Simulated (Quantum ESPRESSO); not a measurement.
A calculation with Quantum ESPRESSO 7.5 of Ta2O5 (native input, structure typed inline):

The input pw.in:

```
&CONTROL
  calculation = 'scf'
  prefix = 'pwscf'
  outdir = './tmp'
  pseudo_dir = './pseudo'
  tprnfor = .true.
  tstress = .true.
  disk_io = 'low'
/
&SYSTEM
  ibrav = 0
  celldm(1) = 8
  nat = 7
  ntyp = 2
  ecutwfc = 55
  ecutrho = 440
  nbnd = 38
  occupations = 'smearing'
  smearing = 'fd'
  degauss = 0.00367493
/
&ELECTRONS
  conv_thr = 1.4d-09
  electron_maxstep = 120
  mixing_beta = 0.5
/
ATOMIC_SPECIES
Ta   180.9479 Ta_pbe_v1.uspp.F.UPF
O     15.9990 O.pbe-n-kjpaw_psl.0.1.UPF
CELL_PARAMETERS alat
  0.8685653700311   0.0000000000000   0.0000000000000
  0.0000000000000   0.9205328384583   0.0000000000000
  0.0000000000000   0.0000000000000   1.4685534145998
ATOMIC_POSITIONS crystal
Ta     0.0000000000    0.0000000000    0.0000000000
Ta     0.5000000000    0.0000000000    0.5000000000
O      0.0000000000    0.5000000000    0.0000000000
O      0.5000000000    0.0000000000    0.0000000000
O      0.5000000000    0.5000000000    0.5000000000
O      0.0000000000    0.0000000000    0.6810000000
O      0.0000000000    0.0000000000    0.3190000000
K_POINTS automatic
7 7 5 0 0 0
```

pp_density.in

```
&INPUTPP
  prefix = 'pwscf'
  outdir = './tmp'
  filplot = 'density.dat'
  plot_num = 0
/
&PLOT
  nfile = 1
  filepp(1) = 'density.dat'
  iflag = 3
  output_format = 6
  fileout = 'density.cube'
/
```

Contents of pp_potential.in:

```
&INPUTPP
  prefix = 'pwscf'
  outdir = './tmp'
  filplot = 'potential.dat'
  plot_num = 11
/
&PLOT
  nfile = 1
  filepp(1) = 'potential.dat'
  iflag = 3
  output_format = 6
  fileout = 'potential.cube'
/
```

Potentials or basis: SSSP 1.3 efficiency PBE.

Command:

```console
$ OMP_NUM_THREADS=1 pw.x -in pw.in > pw.out
$ OMP_NUM_THREADS=1 pp.x -in pp_density.in > pp_density.out
$ OMP_NUM_THREADS=1 pp.x -in pp_potential.in > pp_potential.out
```

**Question.** Write the same calculation in another form: ASE script, Cartesian positions.

**Answer.** As run:

File run.py:

```python
import numpy as np
from ase.calculators.espresso import Espresso, EspressoProfile
from ase.io import read

atoms = read('Ta2O5.xyz')

input_data = {
    'control': {'calculation': 'scf', 'prefix': 'pwscf', 'outdir': './tmp', 'tprnfor': True, 'tstress': True, 'disk_io': 'nowf'},
    'system': {'ecutwfc': 55.0, 'ecutrho': 440.0, 'nbnd': 38, 'occupations': 'smearing', 'smearing': 'fd', 'degauss': 0.00367493},
    'electrons': {'conv_thr': 1.4e-09, 'electron_maxstep': 120, 'mixing_beta': 0.5},
}
pseudopotentials = {'Ta': 'Ta_pbe_v1.uspp.F.UPF', 'O': 'O.pbe-n-kjpaw_psl.0.1.UPF'}
profile = EspressoProfile(command='pw.x', pseudo_dir='pseudo')
dft = Espresso(profile=profile, input_data=input_data, pseudopotentials=pseudopotentials, kpts=(7, 7, 5), koffset=(0, 0, 0))
atoms.calc = dft

print(f'energy {atoms.get_potential_energy():.8f} eV')
print('forces (eV/A)')
print(np.round(atoms.get_forces(), 6))
print('stress (eV/A^3, Voigt)')
print(np.round(atoms.get_stress(), 8))
print(f'Fermi level {dft.get_fermi_level():.4f} eV')
```

Contents of Ta2O5.xyz:

```xyz
7
Lattice="3.6770000000 0.0000000000 0.0000000000 0.0000000000 3.8970000000 0.0000000000 0.0000000000 0.0000000000 6.2170000000" Properties=species:S:1:pos:R:3 pbc="T T T"
Ta     0.0000000000      0.0000000000      0.0000000000
Ta     1.8385000000      0.0000000000      3.1085000000
O      0.0000000000      1.9485000000      0.0000000000
O      1.8385000000      0.0000000000      0.0000000000
O      1.8385000000      1.9485000000      3.1085000000
O      0.0000000000      0.0000000000      4.2337770000
O      0.0000000000      0.0000000000      1.9832230000
```

Potentials or basis: SSSP 1.3 efficiency PBE.

Run with:

```bash
$ OMP_NUM_THREADS=1 python run.py
```

Both were run:

|  | native input, structure typed inline | ASE script, Cartesian positions |
| --- | --- | --- |
| Pressure | 8.8 GPa | 8.8 GPa |
| Largest force | 0.871 eV/Å | 0.871 eV/Å |
| Band gap on the k mesh | 0.35 eV, indirect (least direct gap 0.53 eV) | 0.35 eV, indirect (least direct gap 0.53 eV) |

Keys that steer only the numerical path or the files written may differ.

Caveat: spin-orbit coupling is left out, which moves the levels of the heavy elements; an odd mesh through Γ misses points on the zone boundary, where band edges often lie.

Two timed runs behind this (PBE single point; inputs of 7 atoms) took 3.6 min of wall time each, on one thread of Arm Neoverse V1. The hosts were shared with other jobs, which can slow a run.
